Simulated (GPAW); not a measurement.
Runs of GPAW 26.7.0 on Ni. The structure is cubic, space group Fm-3m (No. 225). The conventional cell has a = 3.475 Å, b = 3.475 Å, c = 3.475 Å, α = 90.00°, β = 90.00°, γ = 90.00°. Ni (site symmetry m-3m) has 12 Ni at 2.46 Å as nearest neighbours. 

```csv
task,level,potentials or basis,cell,k mesh,optimizer,fmax,max steps,convergence,band path,gap on the mesh (eV),pressure (GPa),moment (μB),relaxed volume (Å³/atom)
relaxation of cell and atoms,PBEsol+D3(BJ),"PAW data sets generated in the run's folder for this functional, pw",relaxed,13 × 13 × 13,BFGS,0.02 eV/Å,60,density=1e-05 forces=0.0001,-,none,0.1,0.63,10.23
band structure,PBE,"GPAW PAW data sets (gpaw-data 1.2.1), pw",as given,11 × 11 × 11,-,-,-,-,"GXWKGLUWLK,UX",-,10.2,0.58,-
band structure,PBEsol,"PAW data sets generated in the run's folder for this functional, pw",as given,11 × 11 × 11,-,-,-,-,"GXWKGLUWLK,UX",-,0.3,0.58,-
relaxation of cell and atoms,PBEsol,"PAW data sets generated in the run's folder for this functional, pw",relaxed,13 × 13 × 13,BFGS,0.02 eV/Å,60,density=1e-05 forces=0.0001,-,none,0.2,0.63,(a)
```

Alike in all rows: spin collinear, ferromagnetic start; cutoff (eV) 600; smearing fermi-dirac 0.05 eV.

Task: Estimate the missing entries.

Result: (a) 10.51.

Caveats: the stock nickel data set gives pressures a few GPa off other programs; each step starts from the last one's moments, so a moment once lost doesn't come back (some runs); the real-space grid changes only in steps as the cell moves (some runs); pairwise dispersion overbinds metals, which lowers pressure and volume (some runs).

A gap of «none» marks a metal or a gap under the smearing width.

Wall time of the runs: PBE band structure, 16 s; PBEsol band structure, 19 s; PBEsol cell relaxation, 45 s; PBEsol+D3(BJ) cell relaxation, 69 s. They ran on one thread of AMD EPYC 9R14 (Zen 4) or Arm Neoverse V1. The times give a sense of scale, and aren't a controlled comparison. The hosts were shared with other jobs, which can slow a run.
